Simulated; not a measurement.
CaSi₂, DFT, LDA, all-electron PAW with datasets made for the crystal, scalar-relativistic, run on 1 thread of Arm Neoverse V1 on a shared host.

The cell comes from COD entry 1536814, which wasn't checked; take it as a given geometry. The listed cell was then made from it by scaling, straining or moving an atom.

Command: `dft run input.yaml --threads 1 --pin off --max-ram 4096MiB --backend cpu --events-out ev --progress --plain --runs-dir out`

```yaml
crystal:
  lattice:
    - [3.8115009411, 0.0, 0.0]
    - [-1.9057504706, 3.3008566416, 0.0]
    - [0.0, 0.0, 5.2]
  atoms:
    - { symbol: Ca, position: [0.0, 0.0, 0.0] }
    - { symbol: Si, position: [0.3333333333, 0.6666666667, 0.4] }
    - { symbol: Si, position: [0.6666666667, 0.3333333333, 0.6] }
kpoints:
  mp_grid: { grid: [11, 11, 7] }
scf:
  occupations: { method: fermi_dirac, width: 0.08 }
hamiltonian:
  xc: lda
  pseudopotentials: { kind: all_electron, datasets: crystal }
output:
  forces: true
  stress: true
  eigenvalues: true
  efg: { contact_densities: true }
```

(1) How large is the problem that the program sets up?

(2) About how long does it take, and how much memory does it use?

(3) And the same cell and mesh by PAW (frozen-core files), asked for forces, stress, eigenvalues, efg, on the same hardware?

Answers

(1) 94 irreducible k-points, 487 plane waves at Γ, 14 bands.

(2) 10 s of wall time for 9 SCF iterations, with a peak of 0.42 GiB. Times on shared machines scatter by tens of per cent.

(3) 6.1 s, peak memory 0.37 GiB.
